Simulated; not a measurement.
CrTe2:

```xyz
3
Lattice="3.8633 0.0000 0.0000 -1.9316 3.3457 0.0000 0.0000 0.0000 6.1996" Properties=species:S:1:pos:R:3 pbc="T T T"
Te    1.9316    1.1152    4.6365
Te    0.0000    2.2305    1.5631
Cr    0.0000    0.0000    3.0998
```

The cell is a database's computed one.

| Property | Result |
| --- | --- |
| Program | unnamed code |
| Task | relaxation of cell and atoms |
| Functional | PBEsol |
| Potentials or basis | built-in PAW |
| Cutoff | 420 eV (not typed: the program's choice for these potentials) |
| k mesh | 8 × 8 × 5 |
| Occupations | fermi-dirac, width 0.05 eV |
| Spin | collinear spin, ferromagnetic start |
| Starting moments | [0.0, 0.0, 3.0] μB |

At the start: volume 26.71 Å³/atom.

Problem. Where does the relaxation end?

Solution. It ends after 7 steps and the volume is 24.32 Å³/atom (-8.9 %); space group P-3m1 (No. 164, to 0.05 Å); moment 2.42 μB per cell.

The path:
| step | energy change (eV) | largest force (eV/Å) | volume (Å³) |
| --- | --- | --- | --- |
| 1 | 0.0000 | 0.2354 | 80.13 |
| 2 | -0.0480 | 0.0192 | 69.18 |
| 3 | -0.0692 | 0.2666 | 71.54 |
| 4 | -0.0795 | 0.0318 | 72.81 |
| 5 | -0.0800 | 0.0065 | 72.88 |
| 6 | -0.0801 | 0.0005 | 72.96 |
| 7 | -0.0787 | 0.0008 | 72.96 |

Final structure:
```xyz
3
Lattice="3.7616 0.0000 0.0000 -1.8808 3.2577 0.0000 0.0000 0.0000 5.9540" Properties=species:S:1:pos:R:3 pbc="T T T"
Te    1.8808    1.0859    4.5085
Te    0.0000    2.1718    1.4456
Cr    0.0000    0.0000    2.9770
```

Caveat: the plane-wave basis is chosen anew once the cell has moved, so the energies of steps on either side of that aren't comparable; this functional lacks dispersion, which binds the layers, so the pressure and a relaxed spacing across them are unreliable; a cell with one magnetic atom can't hold antiferromagnetic order, which such compounds often take; the PAW data sets come from PBE, with cores solved anew for the run's functional, which leaves a small shift of forces and pressure.

Timing: the PBEsol cell relaxation behind this (3 atoms in its input) took 23 s (wall time) on 2 threads of Intel Xeon 6975P-C (Granite Rapids), with a peak memory of 0.54 GiB. Launch command: `dft run input.yaml --threads 2 --pin off --max-ram 5632MiB --backend cpu --events-out ev --progress --plain --runs-dir out`. The host was shared, so the time is rough. The program was a development build.
